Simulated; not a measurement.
The system is ZnNi3N.

```xyz
5
Lattice="3.7270 0.0000 0.0000 0.0000 3.7270 0.0000 0.0000 0.0000 3.7270" Properties=species:S:1:pos:R:3 pbc="T T T"
Zn    0.0000    0.0000    0.0000
Ni    1.8635    0.0000    1.8635
Ni    1.8635    1.8635    0.0000
Ni    0.0000    1.8635    1.8635
N     1.8635    1.8635    1.8635
```

The cell comes from a database or a generator and needn't be the stable form of this composition.

- Program: an electronic-structure code
- Task: single point
- Functional: PBE
- Potentials or basis: built-in PAW
- Cutoff: 420 eV (not typed: the program's choice for these potentials)
- k mesh: 7 × 7 × 7
- Occupations: fermi-dirac, width 0.05 eV
- Spin: collinear spin, ferromagnetic start
- Starting moments: [0.0, 1.0, 1.0, 1.0, 0.0] μB

On this cell: pressure 6.5 GPa; largest force zero by symmetry; net moment 0.00 μB per cell; band gap on the k mesh none (metal or under the smearing width).

The same run follows on a disturbed copy (atoms moved at random, drawn with an rms of 0.05 Å):

```
Zn Ni N
1.0
     3.72701    0.00000    0.00000
     0.00000    3.72701    0.00000
     0.00000    0.00000    3.72701
Zn Ni N
1 3 1
Direct
  0.00631 0.99937 0.01280
  0.49615 0.98823 0.49522
  0.50581 0.50984 0.01320
  0.98938 0.50476 0.50273
  0.51123 0.48949 0.49758
```

Question: What changes?

Answer: The energy (extrapolated to zero smearing) moves by +23.8 meV/atom; pressure 7.8 GPa; largest force 1.544 eV/Å; net moment 0.00 μB per cell; band gap on the k mesh none (metal or under the smearing width).

Forces in eV/Å, atoms in the order of the input:
```
Zn  -0.060  0.077 -0.273
Ni   0.001  0.525  0.354
Ni  -0.178 -0.340 -1.193
Ni   1.490 -0.234  0.210
N   -1.253 -0.027  0.902
```

Stress tensor (GPa, compression positive):
```
8.83 0.07 0.34
0.07 6.68 0.10
0.34 0.10 7.89
```

Caveats: the starting moments weren't kept.

Run times: of two timed runs behind this (PBE single point; inputs of 5 atoms), the shorter needed 3 s of wall time and the longer 42 s, on 2 threads of Intel Xeon 6975P-C (Granite Rapids). Launch command: `dft run input.yaml --threads 2 --pin off --max-ram 5120MiB --backend cpu --events-out ev --progress --plain --runs-dir out`. The hosts were shared, and the program was a development build.
